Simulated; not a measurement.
# Gd: the effect of target pressure

Gd:

```
Gd
1.0
    -2.02500    2.02500    2.02500
     2.02500   -2.02500    2.02500
     2.02500    2.02500   -2.02500
Gd
1
Direct
  0.00000 0.00000 0.00000
```

This isn't the form of Gd at room conditions, which is hcp.

Alike in all runs:

* Program: an electronic-structure code
* Task: relaxation of cell and atoms
* Functional: PBEsol
* Potentials or basis: all-electron LAPW, scalar-relativistic
* Basis error allowed: 0.001 eV/atom
* k mesh: 9 × 9 × 9
* Occupations: fermi-dirac, width 0.05 eV
* Spin: collinear spin, ferromagnetic start
* Starting moments: [7.0] μB

Each run relaxes the cell or the atoms first.

```csv
target pressure,relaxed volume (Å³/atom),moment (μB)
0 GPa,30.91,7.58
5 GPa,27.67,7.56
10 GPa,?,?
20 GPa,22.32,7.48
30 GPa,20.31,7.51
```

Question: What does the run with target pressure 10 GPa give?

Answer: Relaxed volume 25.24 Å³/atom; moment 7.48 μB.

Worked out: In Murnaghan's law V^(-B') rises as a straight line in P. The other rows fit best with B' = 2.7, V0 = 30.92 Å³/atom and B0 = 38 GPa, which gives 25.38 Å³/atom at 10 GPa, against the run's 25.24. A parabola through the other rows of the moment, of slope -0.005 μB per GPa there, gives 7.52 μB, against the run's 7.48.

Caveats: an open f shell can end in a state above the lowest; the volume moved by over 15 % (some runs).

Cost: 5 timed runs behind this (PBEsol cell relaxation) took 45 to 70 s of wall time each (median 59 s), on 2 threads of Intel Xeon Platinum 8375C (Ice Lake). Launch command: `dft run input.yaml --threads 2 --pin off --max-ram 6144MiB --backend cpu --events-out ev --progress --plain --runs-dir out`. The hosts were shared with other jobs. The program was a development build.
